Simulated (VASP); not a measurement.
A run of VASP 6.6.1 is set up as follows.

File INCAR:

```
ALGO = Normal
CSHIFT = 0.1
EDIFF = 1E-7
ENCUT = 520
GGA = 91
ISIF = 2
ISMEAR = 0
IVDW = 12
LASPH = True
LCHARG = False
LOPTICS = True
LREAL = False
LWAVE = False
NBANDS = 52
NEDOS = 1000
NELM = 100
PREC = Accurate
SIGMA = 0.05
VDW_A1 = 0.6319
VDW_A2 = 4.5718
VDW_S6 = 1.0
VDW_S8 = 1.9598
```

Contents of KPOINTS:

```
k-points
0
Gamma
  10 10 10
```

The input POSCAR:

```
SiC
3.0816
    0.000000000000      0.707100207684      0.707100207684
    0.707100207684      0.000000000000      0.707100207684
    0.707100207684      0.707100207684      0.000000000000
Si C
1 1
Direct
    0.0140750000      0.0087440000     -0.0178660000
    0.7605470000      0.7520680000      0.7383890000
```

Potentials or basis: VASP PAW PBE potentials, release 64 (Si, C).

Run with:

```console
$ cat potpaw_PBE.64/Si/POTCAR potpaw_PBE.64/C/POTCAR > POTCAR
$ mpirun -np 1 vasp_std > vasp.out
```

Estimate the dispersion energy per atom.

-0.213 eV.

Estimate the largest force.

0.443 eV/Å.

Forces on the atoms (eV/Å):
```
Si  -0.027  0.115 -0.426
C    0.027 -0.115  0.426
```

Caveat: the PAW data sets were made with another functional, which shifts forces and pressure a little.

Time and hardware: the VASP run behind this (2 atoms in its input) took 9.7 min of wall time on one MPI rank of AMD EPYC 7R13 (Zen 3). The host was shared, so the time is rough.
